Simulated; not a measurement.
**Straining HBr**

Level of theory: DFT PBE+D3(BJ), scalar-relativistic, plane waves, PAW. Settings: 420 eV cutoff, 12×12×10 k-mesh, Gaussian smearing of 0.10 eV, no spin polarisation.

Starting point, cell and atoms relaxed:

```yaml
crystal:
  lattice:
    - [2.40661, 2.40661, 0.00000]
    - [-2.40661, 2.40661, 0.00000]
    - [0.00000, 0.00000, 4.81323]
  atoms:
    - { symbol: H, position: [0.00000, 0.00000, 0.00000] }
    - { symbol: H, position: [0.50000, 0.50000, 0.50000] }
    - { symbol: Br, position: [0.50000, 0.50000, 0.00000] }
    - { symbol: Br, position: [0.00000, 0.00000, 0.50000] }
```

Deformation: uniaxial strain along c, with the lengths of a and b and the atoms relaxed and the angles held, all within the symmetry that the strain leaves. Energies are extrapolated to zero smearing.

| strain (%) | ΔE (meV/atom) | a (Å) | b (Å) | c (Å) |
| --- | --- | --- | --- | --- |
| -6.0 | -61.4 | 3.868 | 3.868 | 4.524 |
| -4.0 | -26.0 | 3.679 | 3.679 | 4.621 |
| -2.0 | -5.9 | 3.519 | 3.519 | 4.717 |
| +0.0 | 0.0 | 3.403 | 3.403 | 4.813 |
| +2.0 | -4.0 | 3.327 | 3.327 | 4.909 |
| +4.0 | -13.6 | 3.280 | 3.280 | 5.006 |
| +6.0 | -25.2 | 3.247 | 3.247 | 5.102 |

(1) What stiffness (1/V) d²E/dε² at zero strain does a cubic fit over all points give?

Answers

(1) A cubic fit gives (1/V) d²E/dε² = -276 GPa at zero strain (Young's modulus along this axis, angles held). It is negative, so the symmetric structure is unstable to this strain.

Wall time of the runs with 4 atoms in the input, where recorded: PBE+D3(BJ) single point, 2.2 s; PBE+D3(BJ) cell relaxation (6 runs), 13 to 24 s each. They ran on one thread (processor not recorded). Launch command: `dft run input.yaml --threads 1 --pin off --max-ram 1331MiB --backend cpu --events-out ev --progress --plain --runs-dir out`. Each time covers all that its run computed. The program was a development build.
